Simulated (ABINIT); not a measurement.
Runs of ABINIT 10.8.3 (patched build) on TlCl. It takes space group Pm-3m (No. 221, cubic). Conventional cell: a = 3.834 Å, b = 3.834 Å, c = 3.834 Å, α = 90.00°, β = 90.00°, γ = 90.00°. Tl (site symmetry m-3m) has 8 Cl at 3.32 Å as nearest neighbours. Cl (site symmetry m-3m) has 8 Tl at 3.32 Å as nearest neighbours. 

```tsv
task	level	potentials or basis	spin	k mesh	mesh quality	pressure (GPa)
band structure	BP86	JTH PAW PBE v2.0	off	7 × 7 × 7	not flagged	0.9
band structure	PBEsol	JTH PAW PBE v2.0 sp	SOC, no magnetisation	7 × 7 × 7	not flagged	-1.6
single point	PBEsol	JTH PAW PBE v2.0	off	3 × 3 × 3	coarse	-1.8
band structure	rPW86PBE	JTH PAW PBE v2.0	off	7 × 7 × 7	not flagged	(a)
```

Alike in all rows: cell as given; cutoff (eV) 680; smearing fermi-dirac 0.05 eV.

**Question.** Fill in the values left out.

**Answer.** (a) 2.2.

Caveats: some runs use coarse meshes; the PAW data sets were made with another functional, which shifts forces and pressure a little; this set keeps more shells in the core, which shifts pressures and gaps (some runs).

The runs don't all hold the same shells in valence.

Wall time of the runs with 2 atoms in the input: PBEsol single point, 22 s; BP86 band structure, 1.7 min; rPW86PBE band structure, 1.7 min; PBEsol band structure with spin-orbit coupling, 3.1 min. They ran on one thread of Intel Xeon at 2.7 GHz. Each time covers all that its run computed. The hosts were shared with other jobs, which can slow a run.
